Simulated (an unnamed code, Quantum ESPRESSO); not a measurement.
PBE against PBEsol over 10 crystals

Computed bulk modulus (GPa) at each level. Moduli come from Birch-Murnaghan fits over scaled cells with fixed shape and fractions. Not every cell is the stable form of its formula. Spin polarisation and spin-orbit coupling are off unless named.

- PBE: unnamed code (all-electron LAPW, scalar-relativistic) for CdSe, BiTe, PtAl2, YN, RuAl, Mo; Quantum ESPRESSO (SSSP 1.3 efficiency PBE) for MgS, GaP, Al, GaN; cutoffs 748 to 952 eV for plane waves; k meshes of 343 to 1728 points
- PBEsol: unnamed code (all-electron LAPW, scalar-relativistic) for CdSe, BiTe, MgS, GaP, Al, PtAl2, YN, RuAl, Mo; Quantum ESPRESSO (PseudoDojo 0.4.1 SR PBEsol standard) for GaN; cutoff 1143 eV for plane waves; k meshes of 343 to 1728 points

| crystal | PBE | PBEsol |
| --- | --- | --- |
| CdSe (F-43m) | 44.8 | 52.1 |
| BiTe (Fm-3m) | 46.5 | 53.1 |
| MgS (Fm-3m) | 74.9 | 78.1 |
| GaP (F-43m) | 76.8 | 85.0 |
| Al (Fm-3m) | 79.4 | 83.0 |
| PtAl2 (Fm-3m) | 128.8 | 138.3 |
| YN (Fm-3m) | 159.1 | 170.9 |
| GaN (F-43m) | 171.7 | 187.8 |
| RuAl (Pm-3m) | 203.5 | 219.5 |
| Mo (Im-3m) | 261.9 | 283.3 |

PBEsol lies above PBE in 10 of 10 crystals, with a median shift of +8.0 % (+4.3 % for MgS to +16.3 % for CdSe). The figures use the values as printed. Spin-orbit coupling, where left out, moves volumes and moduli of the heaviest elements a little. Meshes of this size aren't converged for the metals. Columns can differ in programs, potentials, basis sets and cutoffs within a row, which adds scatter of its own.

Time and hardware: 20 timed runs behind this, on 1 to 2 threads of various AMD EPYC, Arm Neoverse and Intel Xeon processors. Among them: PBE equation of state in the unnamed code (6 runs), 42 s to 2.5 min each on 1 to 2 threads. The times give a sense of scale. The hosts were shared, and the unnamed code was a development build. The version of Quantum ESPRESSO was 7.5.
